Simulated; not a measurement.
## Compressing Mg: a fit and a missing row

Mg, P6_3/mmc, a = 3.210 Å, c = 5.138 Å. The program: PBE, PAW, 420 eV, Γ-centred 15×15×8 mesh on 2 atoms, Gaussian smearing 0.10 eV; no spin polarisation. Shape and atoms are relaxed at each volume; pressure is positive in compression.

```tsv
V (Å³/atom)	P (GPa)
20.174	?
20.862	4.13
21.550	2.55
22.238	1.19
22.925	0.02
23.613	-0.98
24.301	-1.84
25.218	-2.81
```

Problem. Take V0 = 22.925 Å³/atom, count pressures from its P0 = 0.02 GPa, fit the third-order Birch–Murnaghan form to the other rows, and predict the missing pressure.

Solution. With the Eulerian strain f = ½[(V0/V)^(2/3) − 1] and y = (P − P0)/[3f(1 + 2f)^(5/2)], the form is the line y = B0 + 1.5 B0 (B0′ − 4) f. Rows (f, y): 0.03244, 36.1; 0.02105, 36.1; 0.01025, 36.2; -0.00976, 35.9; -0.01906, 35.8; -0.03079, 35.9. Means f = 0.0006883, y = 36.000; Σ(Δf)² = 0.003004, ΣΔfΔy = 0.01527; the slope is their ratio. y = 36.00 + 5.081 f GPa, so B0 = 36.0 GPa and B0′ = 4 + 2 × (5.081)/(3 × 36.00) = 4.09. At V = 20.174, f = 0.04448, y = 36.23 and P = 6.00 GPa. The run gave 5.97 GPa, so the fit is 0.03 GPa too high, a small miss on the scale of the series.

Wall-clock times with 2 atoms in the input, where recorded: PBE fixed-volume relaxation (7 runs), 7.6 to 8.5 s each; PBE cell relaxation, 15 s. They ran on one thread of Arm Neoverse V1. Each time covers all that its run computed. The hosts were shared, and the program was a development build.
